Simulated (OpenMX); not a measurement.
Crystal: TiRh.

```xyz
2
Lattice="3.1152 0.0000 0.0000 0.0000 3.1152 0.0000 0.0000 0.0000 3.1152" Properties=species:S:1:pos:R:3 pbc="T T T"
Rh    0.0000    0.0000    0.0000
Ti    1.5576    1.5576    1.5576
```

The cell comes from a database or a generator and needn't be the stable form of this composition.

* Program: OpenMX 3.8.5
* Task: single point
* Functional: PBE
* Potentials or basis: OpenMX 2013 PBE set, Rh7.0-s3p2d2, Ti7.0-s3p2d2, grid cutoff 400 Ry
* k mesh: 9 × 9 × 9
* Occupations: fermi-dirac, width 0.05 eV
* Spin: no spin polarisation

On this cell: pressure 1.1 GPa; largest force zero by symmetry; band gap on the k mesh none (metal or under the smearing width).

The same run follows on a disturbed copy (atoms moved at random, drawn with an rms of 0.05 Å):

```
Rh Ti
1.0
     3.11520    0.00000    0.00000
     0.00000    3.11520    0.00000
     0.00000    0.00000    3.11520
Rh Ti
1 1
Cartesian
  -0.0292 0.0282 0.0481
  1.5810 1.5495 1.5142
```

Problem. What changes?

Solution. The energy (extrapolated to zero smearing) moves by +14.6 meV/atom; pressure 1.7 GPa; largest force 0.520 eV/Å; band gap on the k mesh none (metal or under the smearing width).

Forces on the atoms (eV/Å):
```
Rh   0.248 -0.172 -0.421
Ti  -0.248  0.175  0.422
```

Caveats: the basis of atomic orbitals isn't converged, which shifts pressures, moduli and gaps.

Of two timed runs behind this (PBE single point; inputs of 2 atoms), the shorter needed 97 s of wall time and the longer 1.7 min, on one thread of Arm Neoverse V2. Launch command: `openmx TiRh.dat -nt 1 > TiRh.std`. The hosts were shared with other jobs.
